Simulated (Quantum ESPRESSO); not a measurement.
Set up this calculation in Quantum ESPRESSO 7.5, as the native input.

| Property | Result |
| --- | --- |
| Task | band structure |
| Functional | PBE |
| Potentials or basis | SG15 PBE 1.2 |
| Cutoff | 952 eV |
| Density cutoff | 3810 eV |
| k mesh | 7 × 7 × 7 |
| Occupations | fermi-dirac, width 0.05 eV |
| Spin | collinear spin, ferromagnetic start |
| Starting moments | [1.0, 1.0, 1.0, 1.0, 0.0, 0.0] μB |
| Mixing beta | 0.3 |
| Most SCF iterations | 120 |
| SCF threshold | 1.2e-09 Ry |

Crystal: CaNi2.

```
Ni Ca
1.0
     0.00000    3.56266    3.56266
     3.56266    0.00000    3.56266
     3.56266    3.56266    0.00000
Ni Ca
4 2
Direct
  0.12500 0.12500 0.62500
  0.12500 0.62500 0.12500
  0.62500 0.12500 0.12500
  0.12500 0.12500 0.12500
  0.75000 0.75000 0.75000
  0.50000 0.50000 0.50000
```

The cell is a database's computed one.

The input as run:

pw.in

```
&CONTROL
  calculation = 'scf'
  prefix = 'pwscf'
  outdir = './tmp'
  pseudo_dir = './pseudo'
  tprnfor = .true.
  tstress = .true.
  disk_io = 'low'
/
&SYSTEM
  ibrav = 0
  nat = 6
  ntyp = 2
  ecutwfc = 70
  nbnd = 63
  occupations = 'smearing'
  smearing = 'fd'
  degauss = 0.00367493
  nspin = 2
  starting_magnetization(1) = 0.0556
  starting_magnetization(2) = 0
/
&ELECTRONS
  conv_thr = 1.2d-09
  electron_maxstep = 120
  mixing_beta = 0.3
/
ATOMIC_SPECIES
Ni    58.6934 Ni_ONCV_PBE-1.2.upf
Ca    40.0780 Ca_ONCV_PBE-1.2.upf
CELL_PARAMETERS bohr
   0.0000000000    6.7324609110    6.7324609110
   6.7324609110    0.0000000000    6.7324609110
   6.7324609110    6.7324609110    0.0000000000
ATOMIC_POSITIONS bohr
Ni     5.0493456833    5.0493456833    1.6831152278
Ni     5.0493456833    1.6831152278    5.0493456833
Ni     1.6831152278    5.0493456833    5.0493456833
Ni     1.6831152278    1.6831152278    1.6831152278
Ca    10.0986913665   10.0986913665   10.0986913665
Ca     6.7324609110    6.7324609110    6.7324609110
K_POINTS automatic
7 7 7 0 0 0
```

bands.in

```
&CONTROL
  calculation = 'bands'
  prefix = 'pwscf'
  outdir = './tmp'
  pseudo_dir = './pseudo'
  disk_io = 'low'
  verbosity = 'high'
/
&SYSTEM
  ibrav = 0
  nat = 6
  ntyp = 2
  ecutwfc = 70
  nbnd = 63
  occupations = 'smearing'
  smearing = 'fd'
  degauss = 0.00367493
  nspin = 2
  starting_magnetization(1) = 0.0556
  starting_magnetization(2) = 0
/
&ELECTRONS
  conv_thr = 1d-08
  electron_maxstep = 120
  mixing_beta = 0.3
  diago_full_acc = .true.
/
ATOMIC_SPECIES
Ni    58.6934 Ni_ONCV_PBE-1.2.upf
Ca    40.0780 Ca_ONCV_PBE-1.2.upf
CELL_PARAMETERS bohr
   0.0000000000    6.7324609110    6.7324609110
   6.7324609110    0.0000000000    6.7324609110
   6.7324609110    6.7324609110    0.0000000000
ATOMIC_POSITIONS bohr
Ni     5.0493456833    5.0493456833    1.6831152278
Ni     5.0493456833    1.6831152278    5.0493456833
Ni     1.6831152278    5.0493456833    5.0493456833
Ni     1.6831152278    1.6831152278    1.6831152278
Ca    10.0986913665   10.0986913665   10.0986913665
Ca     6.7324609110    6.7324609110    6.7324609110
K_POINTS crystal
60
 0.0000000000  0.0000000000  0.0000000000 1
 0.0625000000  0.0000000000  0.0625000000 1
 0.1250000000  0.0000000000  0.1250000000 1
 0.1875000000  0.0000000000  0.1875000000 1
 0.2500000000  0.0000000000  0.2500000000 1
 0.3125000000  0.0000000000  0.3125000000 1
 0.3750000000  0.0000000000  0.3750000000 1
 0.4375000000  0.0000000000  0.4375000000 1
 0.5000000000  0.0000000000  0.5000000000 1
 0.5000000000  0.0625000000  0.5625000000 1
 0.5000000000  0.1250000000  0.6250000000 1
 0.5000000000  0.1875000000  0.6875000000 1
 0.5000000000  0.2500000000  0.7500000000 1
 0.4375000000  0.3125000000  0.7500000000 1
 0.3750000000  0.3750000000  0.7500000000 1
 0.3375000000  0.3375000000  0.6750000000 1
 0.3000000000  0.3000000000  0.6000000000 1
 0.2625000000  0.2625000000  0.5250000000 1
 0.2250000000  0.2250000000  0.4500000000 1
 0.1875000000  0.1875000000  0.3750000000 1
 0.1500000000  0.1500000000  0.3000000000 1
 0.1125000000  0.1125000000  0.2250000000 1
 0.0750000000  0.0750000000  0.1500000000 1
 0.0375000000  0.0375000000  0.0750000000 1
 0.0000000000  0.0000000000  0.0000000000 1
 0.0625000000  0.0625000000  0.0625000000 1
 0.1250000000  0.1250000000  0.1250000000 1
 0.1875000000  0.1875000000  0.1875000000 1
 0.2500000000  0.2500000000  0.2500000000 1
 0.3125000000  0.3125000000  0.3125000000 1
 0.3750000000  0.3750000000  0.3750000000 1
 0.4375000000  0.4375000000  0.4375000000 1
 0.5000000000  0.5000000000  0.5000000000 1
 0.5250000000  0.4500000000  0.5250000000 1
 0.5500000000  0.4000000000  0.5500000000 1
 0.5750000000  0.3500000000  0.5750000000 1
 0.6000000000  0.3000000000  0.6000000000 1
 0.6250000000  0.2500000000  0.6250000000 1
 0.5833333333  0.2500000000  0.6666666667 1
 0.5416666667  0.2500000000  0.7083333333 1
 0.5000000000  0.2500000000  0.7500000000 1
 0.5000000000  0.2857142857  0.7142857143 1
 0.5000000000  0.3214285714  0.6785714286 1
 0.5000000000  0.3571428571  0.6428571429 1
 0.5000000000  0.3928571429  0.6071428571 1
 0.5000000000  0.4285714286  0.5714285714 1
 0.5000000000  0.4642857143  0.5357142857 1
 0.5000000000  0.5000000000  0.5000000000 1
 0.4821428571  0.4821428571  0.5357142857 1
 0.4642857143  0.4642857143  0.5714285714 1
 0.4464285714  0.4464285714  0.6071428571 1
 0.4285714286  0.4285714286  0.6428571429 1
 0.4107142857  0.4107142857  0.6785714286 1
 0.3928571429  0.3928571429  0.7142857143 1
 0.3750000000  0.3750000000  0.7500000000 1
 0.6250000000  0.2500000000  0.6250000000 1
 0.5937500000  0.1875000000  0.5937500000 1
 0.5625000000  0.1250000000  0.5625000000 1
 0.5312500000  0.0625000000  0.5312500000 1
 0.5000000000  0.0000000000  0.5000000000 1
```

Potentials or basis: SG15 PBE 1.2.

Command:

```bash
$ OMP_NUM_THREADS=1 mpirun -n 2 pw.x -nk 2 -in pw.in > pw.out
$ OMP_NUM_THREADS=1 mpirun -n 2 pw.x -nk 2 -in bands.in > bands.out
```

Results of the run:

* Pressure: 3.4 GPa
* Band gap on the k mesh: none (metal or under the smearing width)
* Net moment: 0.00 μB per cell
* Absolute moment: 0.00 μB per cell
* Valence electrons inside the program's atomic spheres: Ni 16.77; Ca 8.53

It took 5.3 min on 2 MPI ranks on AMD EPYC 9R45 96-Core Processor (Zen 5), with other jobs on the host, peak memory 0.88 GiB a rank.
